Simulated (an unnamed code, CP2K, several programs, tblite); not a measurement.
**Many methods on one cell: NbSb2 (C2/m)**

A 6-atom cell of NbSb2 started from a crystallographic database, relaxed with r2SCAN in the unnamed code, was computed with several methods. Space group C2/m (No. 12), monoclinic; conventional cell a = 10.282 Å, b = 3.679 Å, c = 8.402 Å, β = 120.1°, 22.91 Å³ an atom. Nb has 8 Sb at 2.85–3.00 Å; Sb has 3 Sb at 2.81–3.05 Å and 3 Nb at 2.85–2.91 Å; Sb has 5 Nb at 2.93–3.00 Å and 3 Sb at 3.29–3.32 Å. The values are computed, spin-unpolarised, and not measurements.

```cif
data_structure
_symmetry_space_group_name_H-M 'P 1'
_symmetry_Int_Tables_number 1
_cell_length_a 5.4602
_cell_length_b 5.4602
_cell_length_c 8.4020
_cell_angle_alpha 118.192
_cell_angle_beta 118.192
_cell_angle_gamma 39.377
_cell_volume 137.47
loop_
_atom_site_label
_atom_site_type_symbol
_atom_site_fract_x
_atom_site_fract_y
_atom_site_fract_z
_atom_site_occupancy
Nb1 Nb 0.84814 0.84814 0.30930 1
Nb2 Nb 0.15186 0.15186 0.69070 1
Sb1 Sb 0.14894 0.14894 0.03565 1
Sb2 Sb 0.85106 0.85106 0.96435 1
Sb3 Sb 0.59539 0.59539 0.39068 1
Sb4 Sb 0.40461 0.40461 0.60932 1
```

Gaps and times are for a single point on this cell; volume and bulk modulus come from each method's own relaxation or energy curve at fixed shape, which is too stiff where a cell has free coordinates or axes. Times are rough, from shared hosts (AMD EPYC 7R13 Processor), and each method has its own mesh and cell size. A double dagger marks a value from a curve with shape and coordinates held. GFN1-xTB (tblite) treats a cluster of cells at its zone centre, which samples few k points: where these miss a band edge, the gap comes out too large for that reason alone. Gaps from k meshes are read at a limited set of points (mesh, symmetry points, PBE's band edges), so each method's own least gap may be somewhat smaller. xTB and the PM methods were fitted mostly to molecules, and can miss a solid's gap by electronvolts. Minimal bases can be far off for gaps. d marks a direct gap, i an indirect one (no mark: not told apart), a dash a value that wasn't computed or didn't pass its checks.

```
                              method              kind      gap (eV)  own volume (Å³/atom)  bulk modulus (GPa)  atoms computed  processor time
light PBE (260 eV and a coarse mesh)  light plane-wave  overlap 0.18                     –                   –               6           2.7 s
                   GFN1-xTB (tblite)     tight binding          0.04                     –                   –              72               –
                                 PBE         semilocal  overlap 0.17                 23.08                105‡               6            21 s
                              r2SCAN         semilocal  overlap 0.15                 22.91                111‡               6            45 s
                      PBE/SZV (CP2K)       small basis  overlap 0.25                23.61‡                104‡               6               –
                     PBE/DZVP (CP2K)       small basis  overlap 0.17                23.52‡                103‡               6               –
```

Volumes against r2SCAN's: PBE +0.7 %.

Runs without a result: GFN2-xTB (tblite) (single point), PM7 (MOPAC) (single point, out of time).

With PBE and r2SCAN the bands overlap or touch, or nearly. Semilocal functionals can close a real gap, so this doesn't show a metal; small gaps of other methods may in turn close between the points read or with spin-orbit coupling, and the solid may be a semimetal.

No spin-orbit coupling is included; it can move band edges with weight on the heavy atoms by tenths of an eV.
